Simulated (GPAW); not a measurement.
A run of GPAW 26.7.0 is set up as follows.

File run.py:

```python
from ase.filters import FrechetCellFilter
from ase.io import read, write
from ase.optimize import FIRE
from ase.units import GPa
from gpaw import GPAW, PW

atoms = read('POSCAR')

calc = GPAW(mode=PW(600),
            xc='mBEEF',
            kpts={'size': (7, 7, 7), 'gamma': True},
            occupations={'name': 'fermi-dirac', 'width': 0.05},
            nbands=24,
            convergence={'density': 1e-06, 'energy': 1e-06, 'eigenstates': 1e-10},
            maxiter=150,
            txt='gpaw.txt')
atoms.calc = calc
opt = FIRE(FrechetCellFilter(atoms, scalar_pressure=-2 * GPa), trajectory='relax.traj', logfile='-')
done = opt.run(fmax=0.05, steps=100)
calc.write('gs.gpw')
write('result.traj', atoms)
print('Converged:', done)
print('Cell:', atoms.cell.cellpar().round(4))
print('Volume:', round(atoms.get_volume(), 4))
print(atoms.get_scaled_positions().round(5))
```

Contents of POSCAR:

```
Sn
1.0
   -2.9401404553      2.9401404553      1.5993019889
    2.9401404553     -2.9401404553      1.5993019889
    2.9401404553      2.9401404553     -1.5993019889
Sn
2
Direct
    0.0000000000      0.0000000000      0.0000000000
    0.7500000000      0.2500000000      0.5000000000
```

Potentials or basis: GPAW PAW data sets (gpaw-data 1.2.1), pw.

Command:

```sh
$ OMP_NUM_THREADS=1 python run.py
```

What does it give for the band gap on the k mesh?

None (metal or under the smearing width).

What does it give for the space group after relaxing (to 0.05 Å)?

I4_1/amd (No. 141).

What does it give for the relaxed cell?

a = 4.477 Å, b = 4.477 Å, c = 4.477 Å, α = 97.44°, β = 97.44°, γ = 137.82°.

What does it give for the relaxed volume?

28.10 Å³/atom.

Final structure:
```yaml
crystal:
  lattice:
    - [-2.95339, 2.95339, 1.61063]
    - [2.95339, -2.95339, 1.61063]
    - [2.95339, 2.95339, -1.61063]
  atoms:
    - { symbol: Sn, position: [0.00000, 0.00000, 0.00000] }
    - { symbol: Sn, position: [0.75000, 0.25000, 0.50000] }
```

Caveat: the real-space grid changes only in steps as the cell moves; the PAW data sets were made with another functional, which shifts forces and pressure a little.

A run of the mBEEF cell relaxation behind this (2 atoms in its input) needed 21 min on one thread of Arm Neoverse V1. The host was shared, so the time is rough.
